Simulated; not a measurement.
**YbNi₂B₂C**

Method: PBE, scalar-relativistic; collinear spin; PAW, 420 eV, 12×12×12 k-mesh, Gaussian smearing of 0.05 eV. The datasets are the program's generated set soft_2.

```cif
data_structure
_symmetry_space_group_name_H-M 'P 1'
_symmetry_Int_Tables_number 1
_cell_length_a 5.7568
_cell_length_b 5.7568
_cell_length_c 5.7568
_cell_angle_alpha 144.321
_cell_angle_beta 144.321
_cell_angle_gamma 51.347
_cell_volume 64.55
loop_
_atom_site_label
_atom_site_type_symbol
_atom_site_fract_x
_atom_site_fract_y
_atom_site_fract_z
_atom_site_occupancy
B1 B 0.35696 0.35696 0.00000 1
B2 B 0.64304 0.64304 0.00000 1
C1 C 0.50000 0.50000 0.00000 1
Ni1 Ni 0.75000 0.25000 0.50000 1
Ni2 Ni 0.25000 0.75000 0.50000 1
Yb1 Yb 0.00000 0.00000 0.00000 1
```

The chain of runs began from a structure of the Materials Project database, expanded in volume; all values here are this work's own. Such entries can be computed or ordered models and not known phases.

Magnetic state: non-magnetic, site spin moments none.

The cell is relaxed to zero pressure at this level.

Path: Γ–X–P–N–Γ–M–S | S0–Γ | X–R | G–M, with Γ = (0.000, 0.000, 0.000), X = (0.000, 0.000, 0.500), P = (0.250, 0.250, 0.250), N = (0.000, 0.500, 0.000), M = (0.500, 0.500, -0.500), S = (0.279, 0.721, -0.279), S0 = (-0.279, 0.279, 0.279), R = (-0.058, 0.058, 0.500), G = (0.500, 0.500, -0.058) in reciprocal vectors of the calculation's cell.

Problem. Is it a metal or an insulator, and if it has a gap, where are the band edges on this path?

Solution. A metal: bands cross the Fermi level.

Levels between -5 and 3 eV from the Fermi level at the path's named points (both spins alike):
| point | below E_F (eV) | above E_F (eV) |
| --- | --- | --- |
| Γ | -4.13 -4.13 -3.52 -2.50 -2.16 -2.16 -1.71 -1.40 -1.40 -1.09 -0.45 -0.40 -0.40 -0.38 -0.38 -0.33 -0.30 -0.30 | 0.26 0.26 0.53 0.79 |
| X | -3.97 -3.81 -2.96 -2.94 -2.82 -2.63 -2.40 -1.89 -1.37 -1.37 -1.31 -1.03 -0.46 -0.36 -0.36 -0.31 -0.31 -0.30 -0.24 | 0.17 2.13 |
| P | -3.81 -3.52 -3.52 -2.94 -2.67 -2.67 -2.40 -1.78 -1.78 -1.37 -1.37 -0.53 -0.53 -0.36 -0.36 -0.31 -0.31 -0.30 -0.02 -0.02 | 2.85 2.85 |
| N | -4.79 -4.33 -3.64 -3.22 -2.44 -2.40 -2.34 -2.29 -2.01 -1.97 -1.77 -1.46 -0.48 -0.42 -0.40 -0.34 -0.34 -0.30 -0.29 | 1.19 2.10 3.00 |
| M | -3.79 -3.79 -3.52 -3.22 -3.22 -1.98 -1.98 -1.77 -1.28 -1.28 -1.09 -0.45 -0.44 -0.44 -0.42 -0.37 -0.32 -0.08 -0.08 | 1.43 2.83 2.83 |
| S and S0 | -4.25 -3.60 -3.36 -2.63 -2.54 -2.13 -2.01 -1.98 -1.92 -1.69 -1.54 -0.41 -0.41 -0.40 -0.35 -0.32 -0.28 -0.28 | 1.38 1.56 |
| R and G | -4.11 -3.87 -2.99 -2.92 -2.84 -2.58 -2.44 -1.74 -1.60 -1.38 -1.02 -0.99 -0.46 -0.36 -0.35 -0.33 -0.31 -0.29 -0.24 | 0.35 2.13 |

It ran for 86 s on 4 threads of Arm Neoverse V1 (shared host), peak memory 2 GiB.

Without a U the 4f levels of Yb lie too near the Fermi level, so their share of the states there, and what hangs on it, is overstated. No spin–orbit coupling, a notable omission for heavy elements. The run wasn't fully tested for a lower electronic state.
